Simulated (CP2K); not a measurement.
Ti2O:

```xyz
3
Lattice="2.9194 0.0000 0.0000 -1.4597 2.5283 0.0000 0.0000 0.0000 4.7130" Properties=species:S:1:pos:R:3 pbc="T T T"
Ti    0.0000    1.6855    3.3993
Ti    1.4597    0.8428    1.3137
O     0.0000    0.0000    0.0000
```

- Program: CP2K 2026.2
- Task: single point
- Functional: PBE
- Potentials or basis: POTENTIAL_UZH Ti GTH-PBE-q12, O GTH-PBE-q6; TZVP-MOLOPT-PBE-GTH basis
- Density cutoff: 8163 eV
- k mesh: 10 × 10 × 6
- Occupations: fermi-dirac, width 0.05 eV
- Spin: no spin polarisation

On this cell: pressure 12.8 GPa; largest force 1.075 eV/Å; band gap on the k mesh none (metal or under the smearing width).

The same run follows on a disturbed copy (atoms moved at random, drawn with an rms of 0.05 Å):

```
Ti O
1.0
     2.91940    0.00000    0.00000
    -1.45970    2.52827    0.00000
     0.00000    0.00000    4.71300
Ti O
2 1
Cartesian
  0.0328 1.6730 3.4365
  1.4610 0.8678 1.3371
  0.0205 0.0285 0.0058
```

Task: What changes?

Result: The energy (extrapolated to zero smearing) moves by -1.1 meV/atom; pressure 12.9 GPa; largest force 1.083 eV/Å; band gap on the k mesh none (metal or under the smearing width).

Forces in eV/Å, atoms in the order of the input:
```
Ti  -0.080  0.218  0.739
Ti   0.111 -0.005 -1.077
O   -0.030 -0.208  0.310
```

Stress tensor (GPa, compression positive):
```
11.23 -0.30  0.12
-0.30 10.86 -0.35
 0.12 -0.35 16.64
```

Caveats: the basis of atomic orbitals isn't converged, which shifts pressures, moduli and gaps; semilocal functionals often make such compounds metallic where correlation or magnetic order opens a gap, which also shifts bond lengths; forces of over 1 eV/Å show positions far from the minimum, so gaps and moduli don't describe the material at rest (some runs).

Cost: of two timed runs behind this (PBE single point; inputs of 3 atoms), the shorter needed 2.9 min of wall time and the longer 3.8 min, on one thread of Arm Neoverse V1. Launch command: `OMP_NUM_THREADS=1 cp2k.psmp -i ti2o_scf.inp -o ti2o_scf.out`. The hosts were shared with other jobs.
